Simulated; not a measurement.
Two states of EuIn2Au

```xyz
8
Lattice="2.3097 5.4547 0.0000 2.3097 -5.4547 0.0000 0.0000 0.0000 -7.4357" Properties=species:S:1:pos:R:3 pbc="T T T"
In    2.3097   -1.4876   -7.0463
In    2.3097    1.4876   -3.3284
In    2.3097    1.4876   -0.3894
In    2.3097   -1.4876   -4.1073
Au    2.3097    3.1578   -5.5768
Au    2.3097   -3.1578   -1.8589
Eu    2.3097   -4.6263   -5.5768
Eu    2.3097    4.6263   -1.8589
```

The numbers come from plane-wave PAW DFT: PBE, 420 eV, 5×5×3 Γ-centred k points, fermi-dirac occupations (width 0.1 eV). Nothing was relaxed.

State A: Eu7 up, Eu8 down (collinear spin). State B: Eu7 up, Eu8 up (collinear spin).

Problem. Which state is lower, and how do they differ?

Solution. State B is lower by 2.5 meV an atom at zero smearing. So small a gap isn't resolved on this mesh where a state is a metal.

```
state  free energy (meV/atom)  largest moment in a small sphere (μB)  net moment (μB/cell)  gap on mesh (eV)  pressure (GPa)  largest force (eV/Å)
    A                     2.1                                   6.72                  0.00             metal             5.1                  0.39
    B                     0.0                                   6.73                 13.94             metal             5.1                  0.38
```

Origin: a database entry at a rescaled volume. Caveats: f shells without a U or exact exchange are poorly placed.

Run times: of two timed runs behind this (inputs of 8 atoms), the shorter took 2.6 min of wall time and the longer 3 min, on one thread (processor not recorded). The program was a development build.
